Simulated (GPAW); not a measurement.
Cu3Pd:

```
Pd Cu
1.0
     3.69000    0.00000    0.00000
     0.00000    3.69000    0.00000
     0.00000    0.00000    3.69000
Pd Cu
1 3
Direct
  0.00000 0.00000 0.00000
  0.50000 0.50000 0.00000
  0.50000 0.00000 0.50000
  0.00000 0.50000 0.50000
```

* Program: GPAW 26.7.0
* Task: relaxation of cell and atoms
* Functional: PBEsol
* Dispersion: D3
* Potentials or basis: PAW data sets generated in the run's folder for this functional
* Cutoff: 600 eV
* Basis: pw
* k mesh: 7 × 7 × 7
* Occupations: fermi-dirac, width 0.05 eV
* Spin: no spin polarisation

At the start: pressure -8.9 GPa; volume 12.56 Å³/atom.

**Question.** How do energy, volume and symmetry change on relaxing?

**Answer.** Over 4 steps the energy falls by 19.1 meV/atom and the volume is 11.89 Å³/atom (-5.3 %); space group Pm-3m (No. 221, to 0.05 Å).

The path:
| step | energy change (eV) | largest force (eV/Å) | pressure (GPa) | volume (Å³) |
| --- | --- | --- | --- | --- |
| 1 | 0.0000 | 0.0000 | -8.89 | 50.24 |
| 2 | -0.0192 | 0.0000 | -7.82 | 49.87 |
| 3 | -0.0755 | 0.0000 | 0.81 | 47.36 |
| 4 | -0.0762 | 0.0000 | -0.06 | 47.58 |

Final structure:
```yaml
crystal:
  lattice:
    - [3.62356, 0.00000, 0.00000]
    - [0.00000, 3.62356, 0.00000]
    - [0.00000, 0.00000, 3.62356]
  atoms:
    - { symbol: Pd, position: [0.00000, 0.00000, 0.00000] }
    - { symbol: Cu, position: [0.50000, 0.50000, 0.00000] }
    - { symbol: Cu, position: [0.50000, 0.00000, 0.50000] }
    - { symbol: Cu, position: [0.00000, 0.50000, 0.50000] }
```

Caveat: with these Cu and Au data sets, volumes or pressures lay over 1.5 % or 2 GPa off other programs in two to four cells of ten; the real-space grid changes only in steps as the cell moves; pairwise dispersion overbinds metals, which lowers pressure and volume.

Run time: the PBEsol+D3 cell relaxation behind this (4 atoms in its input) took 2.5 min of wall time on one thread of Arm Neoverse V1. The host was shared with other jobs.
